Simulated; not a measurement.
This log comes from an electronic-structure code, run on SrZrO₃ (I4/mcm) from a database structure. The starting cell comes from a relaxation with PBE.

The cell given to it:
```
Sr Zr O
1.0
    -2.90469    2.90469    4.19827
     2.90469   -2.90469    4.19827
     2.90469    2.90469   -4.19827
Sr Zr O
2 2 6
Cartesian
  0.0000 2.9047 2.0991
  2.9047 0.0000 2.0991
  0.0000 0.0000 0.0000
  0.0000 0.0000 4.1983
  4.0218 1.1171 0.0000
  1.7875 1.1171 4.1983
  1.1171 1.7875 0.0000
  -1.1171 1.7875 4.1983
  0.0000 0.0000 2.0991
  0.0000 0.0000 6.2974
```

Output, abridged:
```
Crystal: 10 atoms, lattice volume = 141.686 Å³
Basis set: ecut = 500 eV, 3607 PW (Γ)
Bands: 50, of which v1, the nominal top of the filled ones, is band 40 counted from 1 (39 counted from 0)
Symmetry: 16 space group operations
Space group: I4/mcm (ITA 140)
k-points: 30 of 216
preconditioner: auto → Resta (q_TF=auto, 2.480 Å⁻¹)  ε∞=3.4  [insulator: Δε(μ)=4.453 eV  σ=0.020 eV  ℏωp=26.5 eV]
SCF 1 converged in 8 iterations: F = -18932.011811 eV  dr2 = 4.08e-9
relax step 1: F+E_penalty+E_count = -18932.01181137 eV  max|allowed force component| = 3.567e-2 eV/Å  Δτ_max = 0.0000 Å  P = -2.867 GPa  Ω = 141.686 Å³
SCF 2 converged in 6 iterations: F = -18932.029798 eV  dr2 = 2.23e-7
relax step 2: F+E_penalty+E_count = -18932.02979846 eV  max|allowed force component| = 9.232e-4 eV/Å  Δτ_max = 0.0098 Å  P = +1.574 GPa  Ω = 137.835 Å³
SCF 3 converged in 5 iterations: F = -18932.035585 eV  dr2 = 5.24e-7
relax step 3: F+E_penalty+E_count = -18932.03558545 eV  max|allowed force component| = 5.217e-3 eV/Å  Δτ_max = 0.0060 Å  P = -0.049 GPa  Ω = 139.208 Å³
SCF 4 converged in 6 iterations: F = -18932.035592 eV  dr2 = 1.29e-9
relax step 4: F+E_penalty+E_count = -18932.03559190 eV  max|allowed force component| = 3.910e-3 eV/Å  Δτ_max = 0.0032 Å  P = -0.009 GPa  Ω = 139.213 Å³
SCF 5 converged in 6 iterations: F = -18932.034319 eV  dr2 = 6.80e-12
relax step 5: F+E_penalty+E_count = -18932.03431856 eV  max|allowed force component| = 3.902e-3 eV/Å  Δτ_max = 0.0000 Å  P = -0.004 GPa  Ω = 139.213 Å³  (SCF on a basis re-selected at this cell)
SCF converged after 6 iterations
Free energy (F): -18932.034319 eV
Fermi energy:    10.799165 eV
--- Forces (eV/Å), atoms counted from 1 ---
  atom   1  Sr      0.00000      0.00000      0.00000
  atom   2  Sr      0.00000      0.00000      0.00000
  atom   3  Zr      0.00000      0.00000      0.00000
  atom   4  Zr      0.00000      0.00000      0.00000
  atom   5  O     -0.00390    -0.00390      0.00000
  atom   6  O       0.00390    -0.00390      0.00000
  atom   7  O     -0.00390      0.00390      0.00000
  atom   8  O       0.00390      0.00390      0.00000
  atom   9  O       0.00000      0.00000      0.00000
  atom  10  O       0.00000      0.00000      0.00000
--- Stress (GPa, compression-positive) ---
       -0.015198       0.000000       0.000000
        0.000000      -0.015198       0.000000
        0.000000       0.000000       0.018384
  P = ⅓ Tr σ = -0.0040 GPa (-0.040 kbar)
--- Relaxed structure (4 steps of the walk, 4 accepted, 1 SCFs on fresh bases) ---
  F+E_penalty+E_count = -18932.03431856 eV   max|allowed force component| = 3.902e-3 eV/Å
  cell:  # Å, volume = 139.2129 Å³
    - [-2.886136, 2.886136, 4.178166]
    - [2.886136, -2.886136, 4.178166]
    - [2.886136, 2.886136, -4.178166]
  atoms:
    - { symbol: Sr, position: [0.750000, 0.250000, 0.500000] }
    - { symbol: Sr, position: [0.250000, 0.750000, 0.500000] }
    - { symbol: Zr, position: [0.000000, 0.000000, 0.000000] }
    - { symbol: Zr, position: [0.500000, 0.500000, 0.000000] }
    - { symbol: O, position: [0.192233, 0.692233, 0.884466] }
    - { symbol: O, position: [0.692233, 0.807767, 0.500000] }
    - { symbol: O, position: [0.307767, 0.192233, 0.500000] }
    - { symbol: O, position: [0.807767, 0.307767, 0.115534] }
    - { symbol: O, position: [0.250000, 0.250000, 0.000000] }
    - { symbol: O, position: [0.750000, 0.750000, 0.000000] }
```

Q: Which of these blocks stood in the input: relax, gw, phonons, dielectric, magnetization (spin_orbit)?

A: relax. The relax steps with a changing cell volume need the relax block with cell.

Q: Which k mesh was typed?

A: 6×6×6, Γ-centred.

Q: How were the bands filled?

A: With smearing of width σ = 0.02 eV (Fermi-Dirac in this run).

Q: Which functional?

A: r2SCAN. The cutoff of 500 eV is the one that these potentials recommend for a meta-GGA. Close relatives of this functional can't be ruled out from these lines alone.

Run as `dft run input.yaml --threads 4 --pin off --max-ram 6451MiB --backend cpu --events-out ev --progress --plain --runs-dir out`. Wall time 17 s on 4 threads of Intel(R) Xeon(R) 6975P-C (Granite Rapids), on a shared host; peak host memory 1.1 GiB.

(Simulation; spin polarisation is off.)
